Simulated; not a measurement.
Al2O3: zone-centre modes

Computed with DFT r2SCAN, scalar-relativistic, plane waves, PAW. Settings: plane waves to 500 eV, k-mesh 12×12×12 (Γ-centred), Gaussian smearing 0.05 eV. No spin polarisation.

The undisturbed cell (relaxed at this level; this form isn't the usual structure):

```
Al O
1.0
     1.50139    0.86683    5.78003
    -1.50139    0.86683    5.78003
     0.00000   -1.73366    5.78003
Al O
2 3
Cartesian
  0.0000 0.0000 13.9926
  0.0000 0.0000 5.3179
  0.0000 0.0000 16.8537
  0.0000 0.0000 7.2459
  0.0000 0.0000 3.3562
```

Harmonic modes by finite displacements of 0.02 Å, without the LO–TO term.

Task: At this geometry, is the structure stable against these modes?

Result: Yes: no mode is imaginary beyond 10 cm⁻¹, and only the three translations lie near zero.

Task: List the wavenumbers in cm⁻¹.

Result: 0, 0, 0, 232, 232, 289, 418, 418, 431, 431, 438, 703, 708, 863, 863.

Cost: 1 run of about 12 core-minutes, on Intel Xeon Platinum 8259CL (Skylake/Cascade Lake) (shared hosts).